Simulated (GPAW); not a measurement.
# GaSb (P1) in GPAW: single point with PBE

Aim: the single point of GaSb with PBE.

All numbers are computed with GPAW 26.7.0; they aren't measurements. Logs are shortened: lines on timing, memory, paths and dates and some standing lists are left out, and cuts for length are marked. The log counts tension as positive stress, the text compression.

### Step 1. The cell of the first run

The typed cell holds 2 atoms: a = 4.236 Å, b = 4.236 Å, c = 4.236 Å, α = 136.91°, β = 101.69°, γ = 93.85°.

The cell comes from a database or a generator and needn't be the stable form of this composition.

### Step 2. Single point, PBE (atoms moved at random, drawn with an rms of 0.05 Å)

Input file run.py:

```python
from ase.dft.bandgap import bandgap
from ase.io import read, write
from ase.units import GPa
from gpaw import GPAW, PW

atoms = read('POSCAR')

calc = GPAW(mode=PW(600),
            xc='PBE',
            kpts={'size': (10, 10, 10), 'gamma': True},
            occupations={'name': 'fermi-dirac', 'width': 0.05},
            nbands=18,
            convergence={'density': 1e-05, 'energy': 1e-05},
            maxiter=150,
            txt='gpaw.txt')
atoms.calc = calc
energy = atoms.get_potential_energy()
forces = atoms.get_forces()
stress = atoms.get_stress()
calc.write('gs.gpw')
write('result.traj', atoms)
print(f'Energy: {energy:.6f} eV')
print('Forces (eV/A):')
print(forces.round(4))
print('Stress (GPa):', (stress / GPa).round(3))
print('Fermi level:', round(calc.get_fermi_level(), 4), 'eV')
print(f'Gap: {bandgap(calc)[0]:.4f} eV, direct: {bandgap(calc, direct=True)[0]:.4f} eV')
```

Input file POSCAR:

```
GaSb
1.0
   -1.5559010000      2.6750030000      2.8933130000
    1.5559010000     -2.6750030000      2.8933130000
    1.5559010000      2.6750030000     -2.8933130000
Sb Ga
1 1
Direct
    0.5054470000      0.5069540000      0.0014340000
    0.0113880000      0.0217020000      0.0187110000
```

Potentials or basis: GPAW PAW data sets (gpaw-data 1.2.1), pw.

The run is started by

```
$ OMP_NUM_THREADS=1 python run.py
```

gpaw.txt:

```text
__  _  _
 | _ |_)|_||  |
 |__||  | ||/\| - 26.7.0

Input parameters:
  mode=PW(ecut=600.0),
  convergence={'density': 1e-05, 'energy': 1e-05},
  kpts=MonkhorstPack(size=(10, 10, 10), gamma=True),
  maxiter=150,
  nbands=18,
  occupations=Occupations(name='fermi-dirac', width=0.05),
  xc=XC(name='PBE')

Diagonalizing LCAO Hamiltonian
Converting LCAO to pw mode

       Sb

       Ga

Atoms  # Å, Bohr magnetons
|   | symbol |        x |         y |        z |    initial magnetic moments |
|---|--------|----------|-----------|----------|-----------------------------|
| 0 |     Sb | 0.004576 | -0.000195 | 2.925044 | ( 0.0000,  0.0000,  0.0000) |
| 1 |     Ga | 0.045160 |  0.022462 | 0.041603 | ( 0.0000,  0.0000,  0.0000) |

Unit cell  # Å
| periodic |         x |         y |         z |  lengths |     angles |
|----------|-----------|-----------|-----------|----------|------------|
|      yes | -1.555901 |  2.675003 |  2.893313 | 4.236476 | 136.906161 |
|      yes |  1.555901 | -2.675003 |  2.893313 | 4.236476 | 101.689814 |
|      yes |  1.555901 |  2.675003 | -2.893313 | 4.236476 |  93.850369 |

Number of symmetries: 1
Symmetry operations  # r_c * U_cc + t_c -> r_c
|   | kind |            matrix            |
|---|------|------------------------------|
| 0 |  E   |  1, 0, 0,  0, 1, 0,  0, 0, 1 |

BZ-sampling:
  Number of BZ points: 1000
  Number of IBZ points: 504

  Monkhorst-Pack size: [10, 10, 10]
  Monkhorst-Pack shift: [0.05, 0.05, 0.05]

K-points  # in reciprocal-cell coordinates
|     |                                coordinates |     weight |
|-----|--------------------------------------------|------------|
|   0 | (  0.00000000,   0.00000000,   0.00000000) | 0.00100000 |
|   1 | (  0.00000000,   0.00000000,   0.10000000) | 0.00200000 |
|   2 | (  0.00000000,   0.00000000,   0.20000000) | 0.00200000 |
|   3 | (  0.00000000,   0.00000000,   0.30000000) | 0.00200000 |
|   4 | (  0.00000000,   0.00000000,   0.40000000) | 0.00200000 |
|   5 | (  0.00000000,   0.00000000,   0.50000000) | 0.00100000 |
|   6 | (  0.00000000,   0.10000000,  -0.40000000) | 0.00200000 |
|   7 | (  0.00000000,   0.10000000,  -0.30000000) | 0.00200000 |
|   8 | (  0.00000000,   0.10000000,  -0.20000000) | 0.00200000 |
|   9 | (  0.00000000,   0.10000000,  -0.10000000) | 0.00200000 |
| ... |                                            |            |
| 503 | (  0.50000000,   0.50000000,   0.50000000) | 0.00100000 |

Plane wave coefficients: 1627
Cutoff: 600.0 eV

Spin-components: 1 (collinear spins)
Bands:           18
Projectors:      11
Spin-degeneracy: 2
Datatype:        complex128

Parallelization:
  kpt:    1
  domain: 1
  band:   1

Density:
  Valence electrons: 18.0
  Components: 1
  Grid points: [24 24 24]
  Charge: 0.0  # |e|

Potential:
  Grid points: [24 24 24]

species:
  Sb:
    name:    Antimony
    Z:       51.0
    valence: 15
    core:    36
    charge:  0.0  # [|e|]
    compensation charges:
      type: gauss
      rc: 0.36  # [Å]
      lmax: 2
    cutoffs:
      filter: 2.23  # [Å]
      core: 2.23  # [Å]
    projectors
    | kind |    occ | energy [eV] | rcut [Å] |
    |------|--------|-------------|----------|
    |   5s |  2.000 |     -12.815 |    1.154 |
    |   5p |  3.000 |      -4.830 |    1.233 |
    |   4d | 10.000 |     -33.514 |    1.196 |
    |    s |        |      14.396 |    1.154 |
    |    p |        |      22.381 |    1.233 |
    |    d |        |      -6.303 |    1.196 |

    Using partial waves for Sb as LCAO basis

  Ga:
    name:    Gallium
    Z:       31.0
    valence: 3
    core:    28
    charge:  0.0  # [|e|]
    compensation charges:
      type: gauss
      rc: 0.37  # [Å]
      lmax: 2
    cutoffs:
      filter: 2.06  # [Å]
      core: 4.17  # [Å]
    projectors
    | kind |    occ | energy [eV] | rcut [Å] |
    |------|--------|-------------|----------|
    |   4s |  2.000 |      -8.945 |    1.164 |
    |   4p |  1.000 |      -2.580 |    1.164 |
    |    s |        |      18.266 |    1.164 |
    |    p |        |      24.631 |    1.164 |
    |    d |        |       0.000 |    1.164 |

    Using partial waves for Ga as LCAO basis

Reference energy: -229166.229777  # eV

eigensolver:
  PPCG
  Converge bands: occupied
  niter=2

density mixing:
  MSR1-Mixer
  Pratt-step length: 0.05
  Maximum mixing coefficient: 0.75
  Old densities: 10
  SVD Regularization: 0.005
  Good broyden scale: 1.0
  Trust region scale: 1.0
  Backstep threshold: 4.0
  History deletion threshold: 6.0
  Fourier metric: weight=20.0, sigma=0.015

occupation numbers:
  Fermi-Dirac:
    width: 0.0500  # eV

poisson solver:
  ecut: 4800.0  # eV

xc functional:
  name: PBE with 2 nearest neighbor stencil

convergence criteria:
- Maximum integral of absolute [dens]ity change: 1e-05 electrons / valence electron
- Maximum [total energy] change in last 3 cyles: 1e-05 eV / valence electron
- Maximum integral of absolute [eigenst]ate change: 4e-08 eV^2 / valence electron
maximum number of iterations: 150

SCF iterations
|iter     | |      energy | eigst |  dens |
|---------|-|-------------|-------|-------|
|iter:   1| |   -7.275859 | +0.23 |       |
|iter:   2| |   -7.277972 | -2.08 | -1.55 |
|iter:   3| |   -7.270276 | -2.65 | -1.58 |
|iter:   4| |   -7.271382 | -3.36 | -2.09 |
|iter:   5| |   -7.271508 | -4.66 | -2.77 |
|iter:   6| |   -7.271521c| -5.51 | -3.28 |
|iter:   7| |   -7.271523c| -6.83 | -4.00 |
|iter:   8| |   -7.271523c| -7.56c| -4.49 |
|iter:   9| |   -7.271523c| -8.17c| -5.26c|

Converged in 9 steps
Energy contributions relative to reference atoms: (reference = -229166.229777)

Energy contributions:
  Kinetic:           5.190045
  Coulomb:          -4.530949
  Zero:              0.182859
  External:          0.000000
  Xc:               -8.110713
  Entropy:          -0.005531
  Spinorbit:         0.000000
  ----------------------------
  Free energy:      -7.274288
  Extrapolated:     -7.271523

dipole moment: (-9.245553, -16.264302, 3.537001)  # |e|*Ang

Fermi level: 6.598
Eigenvalues  # (at kpt = [0.000, 0.000, 0.000])
| band index |      eig [eV] | occ [0-2] |
|------------|---------------|-----------|
|          0 |       -22.464 |     2.000 |
|          1 |       -22.348 |     2.000 |
|          2 |       -22.334 |     2.000 |
|          3 |       -22.323 |     2.000 |
|          4 |       -22.321 |     2.000 |
|          5 |        -5.342 |     2.000 |
[... 10 lines left out ...]
|         16 |        18.168 |     0.000 |
|         17 |        18.765 |     0.000 |

No gap
No difference between direct/indirect transitions

Forces  # eV/Ang
|        x |        y |        z |
|----------|----------|----------|
| -0.00459 |  0.02778 |  0.03115 |  # Sb   0
|  0.00459 | -0.02776 | -0.03114 |  # Ga   1

Stress tensor  # eV/Ang^3
|         x |         y |         z |
|-----------|-----------|-----------|
| -0.004066 | -0.000142 |  0.000006 |
| -0.000142 |  0.004233 | -0.000007 |
|  0.000006 | -0.000007 |  0.006158 |

# Writing to gs.gpw (mode='')
```

It took 3.3 min on 1 thread of Arm Neoverse V2, shared host; peak memory 0.56 GiB.

Results:

* Free energy: -7.2743 eV
* Pressure: -0.3 GPa
* Largest force: 0.042 eV/Å
* Band gap on the k mesh: none (metal or under the smearing width)

Forces on the atoms (eV/Å):
```
Sb  -0.005  0.028  0.031
Ga   0.005 -0.028 -0.031
```

Stress tensor (GPa, compression positive):
```
 0.65  0.02  0.00
 0.02 -0.68  0.00
 0.00  0.00 -0.99
```

Spin-orbit coupling is left out, which matters for the levels of Sb.
